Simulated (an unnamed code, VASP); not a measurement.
## Two plane-wave programs on SiRu

File INCAR:

```
PREC = Accurate
ENCUT = 520
EDIFF = 1E-7
ISMEAR = 0
SIGMA = 0.1
LREAL = F
LASPH = T
NELM = 100
ALGO = Normal
ISIF = 2
LWAVE = F
LCHARG = T
GGA = PE
LELF = T
LVHAR = T
NBANDS = 16
```

File KPOINTS:

```
regular mesh
0
Gamma
  14 14 14
```

File POSCAR:

```
SiRu
1.0
    2.9935523808      0.0000000000      0.0000000000
    0.0000000000      2.9935523808      0.0000000000
    0.0000000000      0.0000000000      2.9935523808
Si Ru
1 1
Direct
    0.5000000000      0.5000000000      0.5000000000
    0.0000000000      0.0000000000      0.0000000000
```

Input for the unnamed code:

```yaml
crystal:
  lattice:
    - [2.9935523808, 0.0, 0.0]
    - [0.0, 2.9935523808, 0.0]
    - [0.0, 0.0, 2.9935523808]
  atoms:
    - { symbol: Si, position: [0.5, 0.5, 0.5] }
    - { symbol: Ru, position: [0.0, 0.0, 0.0] }
basis:
  ecutwfc: 420
kpoints:
  mp_grid: { grid: [14, 14, 14] }
hamiltonian:
  xc: pbe
scf:
  occupations: { method: gaussian, width: 0.1 }
output:
  forces: true
  stress: true
  eigenvalues: true
```

Alike in both runs: task single point; functional PBE; k mesh 14 × 14 × 14; occupations gaussian, width 0.1 eV; no spin polarisation.

|  | VASP | unnamed code |
| --- | --- | --- |
| version | VASP 6.6.1 | unnamed code |
| potentials or method | VASP PAW PBE potentials, release 64 (Si, Ru_pv) | scalar-relativistic, plane waves, PAW |
| plane-wave cutoff (eV) | 520 | 420 |
| valence electrons in the cell | 18 | 20 |

```tsv
	VASP	unnamed code	unnamed code less VASP
gap on the k mesh at the Fermi level (eV)	none	none	-
pressure (GPa)	-12.8	-12.8	+0.03
```

A gap of «none» marks a metal or a gap that the smearing closes. The functional is the same, so the differences come from potentials, cutoffs and numerics. The two sets of potentials don't hold the same shells in valence.

Run times:

|  | unnamed code | VASP |
| --- | --- | --- |
| wall time | 2.3 s | not given |
| run on | 1 thread | 1 core |
| processor | not recorded | Intel Xeon 6975P-C (Granite Rapids) |
| launch command | `dft run input.yaml --threads 1 --pin off --max-ram 2560MiB --backend cpu --events-out ev --progress --plain --runs-dir out` | `mpirun -np 1 vasp_std > vasp.out` |

Each time is that of a single run on a shared host, so it is rough. A run may also have computed things that aren't shown. The unnamed code was a development build. These times show the scale of the cost.
